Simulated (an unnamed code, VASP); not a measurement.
AgCl in VASP and in the unnamed code

```
Ag Cl
1.0
     0.02468    2.91802    2.88854
     2.92401   -0.00582    2.91905
     2.89323    2.91774    0.02496
Ag Cl
1 1
Direct
  0.46789 0.49541 0.49384
  0.03211 0.00459 0.00616
```

Change from the starting cell: all atoms moved at random, cell strained at random.

Alike in both runs: task single point; functional PBEsol; k mesh 8 × 8 × 8; occupations gaussian, width 0.02 eV; no spin polarisation.

|  | VASP | unnamed code |
| --- | --- | --- |
| version | VASP 6.6.1 | unnamed code |
| potentials or method | VASP PAW PBE potentials, release 64 (Ag, Cl) | scalar-relativistic, plane waves, PAW |
| plane-wave cutoff (eV) | 520 | 420 |
| valence electrons in the cell | 18 | 26 |

|  | VASP | unnamed code | unnamed code less VASP |
| --- | --- | --- | --- |
| gap on the k mesh at the Fermi level (eV) | 0.77 | 0.78 | +0.004 |
| least direct gap on the mesh (eV) | 1.94 | 1.95 | +0.003 |
| pressure (GPa) | -5.7 | -5.6 | +0.10 |
| largest component of the traceless stress (GPa) | 0.49 | 0.50 | +0.002 |
| rms of the force components (eV/Å) | 0.018 | 0.018 | -0.0006 |

Atom by atom the forces differ by 0.001 eV/Å (rms over components). The two sets of potentials don't hold the same shells in valence.

Caveats: the PAW data sets were made with another functional, which shifts forces and pressure a little (VASP). A k mesh can miss the band edges.
